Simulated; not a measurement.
## Two states of NiF2

```
CELL_PARAMETERS angstrom
4.70469 0.00000 0.00000
0.00000 4.70469 0.00000
0.00000 0.00000 3.11946
ATOMIC_POSITIONS crystal
Ni 0.00000 0.00000 0.00000
Ni 0.50000 0.50000 0.50000
F 0.30200 0.30200 0.00000
F 0.19800 0.80200 0.50000
F 0.69800 0.69800 0.00000
F 0.80200 0.19800 0.50000
```

Method: PBE, with U_eff = 1.63 eV on Ni d (all-electron-ortho-atomic projectors); PAW, plane waves to 420 eV, 5×5×8 Γ-centred mesh, fermi-dirac occupations (width 0.0564 eV), atoms fixed.

State A: Ni1 down, Ni2 up (collinear spin). State B: Ni1 up, Ni2 up (collinear spin).

Task: Which state is lower, and how do they differ?

Result: State A is lower by 14.1 meV an atom at zero smearing.

```csv
state,free energy (meV/atom),largest moment in a small sphere (μB),net moment (μB/cell),gap on mesh (eV),pressure (GPa),largest force (eV/Å)
A,0.0,1.67,0.00,2.60,0.5,0.12
B,14.1,1.70,4.00,2.00,1.0,0.15
```

Origin: a database entry at a rescaled volume. Caveats: gaps of Fe, Co and Ni magnets come out low on these datasets; an odd or shifted mesh can miss the band edges, so this level's true gap may be smaller.

Cost: of two timed runs behind this (inputs of 6 atoms), the shorter took 47 s of wall time and the longer 2.2 min, on one thread of Arm Neoverse V2. Launch command: `dft run input.yaml --threads 1 --pin off --max-ram 2560MiB --backend cpu --events-out ev --progress --plain --runs-dir out`. The hosts were shared, so the times are rough. The program was a development build.
